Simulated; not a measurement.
GaP: Ni on a Ga site

These are results of DFT PBE, scalar-relativistic, plane waves, PAW, not measurements. Run with 420 eV cutoff, 3×3×3 k-mesh, Gaussian smearing of 0.01 eV, collinear spin.

Host crystal, relaxed:

```cif
data_structure
_symmetry_space_group_name_H-M 'P 1'
_symmetry_Int_Tables_number 1
_cell_length_a 3.8811
_cell_length_b 3.8811
_cell_length_c 6.3938
_cell_angle_alpha 90.000
_cell_angle_beta 90.000
_cell_angle_gamma 120.000
_cell_volume 83.41
loop_
_atom_site_label
_atom_site_type_symbol
_atom_site_fract_x
_atom_site_fract_y
_atom_site_fract_z
_atom_site_occupancy
Ga1 Ga 0.66667 0.33333 0.49995 1
Ga2 Ga 0.33333 0.66667 0.99995 1
P1 P 0.66667 0.33333 0.87405 1
P2 P 0.33333 0.66667 0.37405 1
```

Supercell of 16 atoms, rows in host cell vectors: 0 0 -1; 0 -2 0; -2 0 0. Atoms relax at the host's cell, keeping the symmetry that the supercell leaves at the site. The cell is small, so energies carry finite-size errors of tenths of an eV. The host's Kohn–Sham gap is 1.29 eV.

Starting moments were lost in some runs.

Defect: Ni on a Ga site, charge 0.

Command:

```bash
dft run input.yaml --threads 4 --pin off --max-ram 8192MiB --backend cpu --events-out ev --progress --plain --runs-dir out
```

The input:

```yaml
crystal:
  lattice:
    - [0.0, 0.0, -6.3938254072]
    - [3.8810974672, -6.7222580023, 0.0]
    - [-7.7621949344, 0.0, 0.0]
  atoms:
    - { symbol: Ni, position: [0.5000496605, 0.3333333333, 0.1666666667], spin: 2.0 }
    - { symbol: Ga, position: [0.5000496605, 0.8333333333, 0.1666666667] }
    - { symbol: Ga, position: [0.5000496605, 0.3333333333, 0.6666666667] }
    - { symbol: Ga, position: [0.5000496605, 0.8333333333, 0.6666666667] }
    - { symbol: Ga, position: [4.96605e-05, 0.1666666667, 0.3333333333] }
    - { symbol: Ga, position: [4.96605e-05, 0.6666666667, 0.3333333333] }
    - { symbol: Ga, position: [4.96605e-05, 0.1666666667, 0.8333333333] }
    - { symbol: Ga, position: [4.96605e-05, 0.6666666667, 0.8333333333] }
    - { symbol: P, position: [0.1259503395, 0.3333333333, 0.1666666667] }
    - { symbol: P, position: [0.1259503395, 0.8333333333, 0.1666666667] }
    - { symbol: P, position: [0.1259503395, 0.3333333333, 0.6666666667] }
    - { symbol: P, position: [0.1259503395, 0.8333333333, 0.6666666667] }
    - { symbol: P, position: [0.6259503395, 0.1666666667, 0.3333333333] }
    - { symbol: P, position: [0.6259503395, 0.6666666667, 0.3333333333] }
    - { symbol: P, position: [0.6259503395, 0.1666666667, 0.8333333333] }
    - { symbol: P, position: [0.6259503395, 0.6666666667, 0.8333333333] }
  host:
    lattice:
      - [3.8810974672, 0.0, 0.0]
      - [-1.9405487336, 3.3611290012, 0.0]
      - [0.0, 0.0, 6.3938254072]
    atoms:
      - { symbol: Ga, position: [0.6666666667, 0.3333333333, 0.4999503395] }
      - { symbol: Ga, position: [0.3333333333, 0.6666666667, -4.96605e-05] }
      - { symbol: P, position: [0.6666666667, 0.3333333333, 0.8740496605] }
      - { symbol: P, position: [0.3333333333, 0.6666666667, 0.3740496605] }
basis:
  ecutwfc: 420
  xc_grid: 2
kpoints:
  mp_grid: { grid: [3, 3, 3], shift: [0.0, 0.0, 0.0] }
hamiltonian:
  xc: pbe
scf:
  occupations: { method: gaussian, width: 0.01 }
output:
  forces: true
  stress: false
  eigenvalues: true
  populations: true
  charged_corrections:
    defect_position: [0.50004966, 0.33333333, 0.16666667]
    epsilon: [[12.175, 0.0, 0.0], [0.0, 12.175, 0.0], [0.0, 0.0, 12.9624]]
  write_density: true
  write_potential: true
  elf: true
  volumetric_format: npy
magnetization:
  spin_polarized: true
relax:
  adjacent_minimum: "off"
  f_tol: 0.025
  max_steps: 45
```

From the output:

```
Warning: RAYON_NUM_THREADS=4 ignored (pool sized by the plan → 4); use --threads N
Crystal: 16 atoms, lattice volume = 333.626 Å³
Basis set: ecut = 420 eV, 6459 PW (Γ), exchange–correlation on 90×108×108 points (8 copies of the dense FFT grid, shifted against one another)
Bands: 92, of which v1, the nominal top of the filled ones, is band 75 counted from 1 (74 counted from 0)
Symmetry: 6 space group operations
Space group: P3m1 (ITA 156), of the structure as read, at distance tolerance 6.9e-5 Å
k-points: 7 of 27 (time reversal used)
relax step   1: F+E_penalty+E_count = -38371.17049087 eV  Δ(F+E_penalty+E_count) = +0.000e0 eV  max|allowed force component| = 1.021e0 eV/Å  Δτ_max = 0.0000 Å
relax step   2: F+E_penalty+E_count = -38371.40554300 eV  Δ(F+E_penalty+E_count) = -2.351e-1 eV  max|allowed force component| = 5.874e-1 eV/Å  Δτ_max = 0.0951 Å
relax step   3: F+E_penalty+E_count = -38371.47861631 eV  Δ(F+E_penalty+E_count) = -7.307e-2 eV  max|allowed force component| = 2.466e-1 eV/Å  Δτ_max = 0.1003 Å
relax step   4: F+E_penalty+E_count = -38371.49081977 eV  Δ(F+E_penalty+E_count) = -1.220e-2 eV  max|allowed force component| = 3.810e-2 eV/Å  Δτ_max = 0.0305 Å
relax step   5: F+E_penalty+E_count = -38371.49172874 eV  Δ(F+E_penalty+E_count) = -9.090e-4 eV  max|allowed force component| = 9.471e-3 eV/Å  Δτ_max = 0.0097 Å
SCF converged after 9 iterations
Free energy (F): -38371.491729 eV
E sigma→0 (E₀):  -38371.491624 eV
Fermi energy:    6.642657 eV
```

The relaxation gained 0.32 eV in 5 steps. The run took 2.1 min on 4 threads of Arm Neoverse V1, on a shared host, peak memory 1.2 GiB.